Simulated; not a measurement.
The system is GaSb.

```
CELL_PARAMETERS angstrom
-2.75343 2.75343 1.59071
2.75343 -2.75343 1.59071
2.75343 2.75343 -1.59071
ATOMIC_POSITIONS crystal
Sb 0.00000 0.00000 0.00000
Ga 0.75000 0.25000 0.50000
```

Measurements of this composition are mostly on another form, of space group No. 216.

```yaml
Program: an electronic-structure code
Task: single point
Functional: PBE
Potentials_or_basis: built-in PAW
Cutoff: "420 eV (not typed: the program's choice for these potentials)"
k_mesh: 10 × 10 × 10
Occupations: fermi-dirac, width 0.05 eV
Spin: no spin polarisation
```

On this cell: pressure 0.1 GPa; largest force under 0.003 eV/Å; band gap on the k mesh none (metal or under the smearing width).

The same run follows on a disturbed copy (atoms moved at random, drawn with an rms of 0.05 Å):

```
Sb Ga
1.0
    -2.75343    2.75343    1.59071
     2.75343   -2.75343    1.59071
     2.75343    2.75343   -1.59071
Sb Ga
1 1
Direct
  0.99705 0.99657 0.00447
  0.75229 0.24641 0.48979
```

Q: What does the disturbed cell give?

A: The energy (extrapolated to zero smearing) moves by +3.3 meV/atom; pressure 0.2 GPa; largest force 0.205 eV/Å; band gap on the k mesh none (metal or under the smearing width).

Forces on the atoms (eV/Å):
```
Sb  -0.188 -0.077  0.028
Ga   0.188  0.077 -0.028
```

Stress tensor (GPa, compression positive):
```
 0.93 -0.02 -0.41
-0.02  0.17  0.18
-0.41  0.18 -0.40
```

Of two timed runs behind this (PBE single point; inputs of 2 atoms), the shorter took 6.2 s of wall time and the longer 21 s, on 2 threads of Arm Neoverse V1. Launch command: `dft run input.yaml --threads 2 --pin off --max-ram 5120MiB --backend cpu --events-out ev --progress --plain --runs-dir out`. The hosts were shared, and the program was a development build.
